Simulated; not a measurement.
The system is TiSi.

```
Ti Si
1.0
     3.79895    0.00000    0.00000
     0.00000    1.80670    2.13948
     0.00000   -1.80670    2.13948
Ti Si
1 1
Cartesian
  0.0000 0.0000 0.1919
  1.8995 0.0000 2.3819
```

The cell comes from a database or a generator and needn't be the stable form of this composition.

| Item | Value |
| --- | --- |
| Program | unnamed code |
| Task | relaxation of cell and atoms |
| Functional | PBEsol |
| Potentials or basis | built-in PAW |
| Cutoff | 420 eV (not typed: the program's choice for these potentials) |
| k mesh | 7 × 10 × 10 |
| Occupations | fermi-dirac, width 0.05 eV |
| Spin | no spin polarisation |

At the start: volume 14.68 Å³/atom.

**Question.** Where does the relaxation end?

**Answer.** It ends after 6 steps and the volume is 14.13 Å³/atom (-3.8 %); space group Cmmm (No. 65, to 0.05 Å).

The path:
```tsv
step	energy change (eV)	largest force (eV/Å)	volume (Å³)
1	0.0000	0.0418	29.37
2	-0.0172	0.0394	28.12
3	-0.0187	0.0293	28.27
4	-0.0192	0.0056	28.28
5	-0.0194	0.0006	28.26
6	-0.0193	0.0006	28.26
```

Final structure:
```
Ti Si
1.0
     3.80200    0.00000    0.00000
     0.00000    1.79479    2.07094
     0.00000   -1.79479    2.07094
Ti Si
1 1
Direct
  0.00000 0.05070 0.05070
  0.50000 0.55080 0.55080
```

Caveat: the plane-wave basis is chosen anew once the cell has moved, so the energies of steps on either side of that aren't comparable; the PAW data sets come from PBE, with cores solved anew for the run's functional, which leaves a small shift of forces and pressure.

Time and hardware: the PBEsol cell relaxation behind this (2 atoms in its input) needed 19 s of wall time on 2 threads of Arm Neoverse V1, with a peak memory of 0.37 GiB. Command: `dft run input.yaml --threads 2 --pin off --max-ram 5632MiB --backend cpu --events-out ev --progress --plain --runs-dir out`. The host was shared, and the program was a development build.
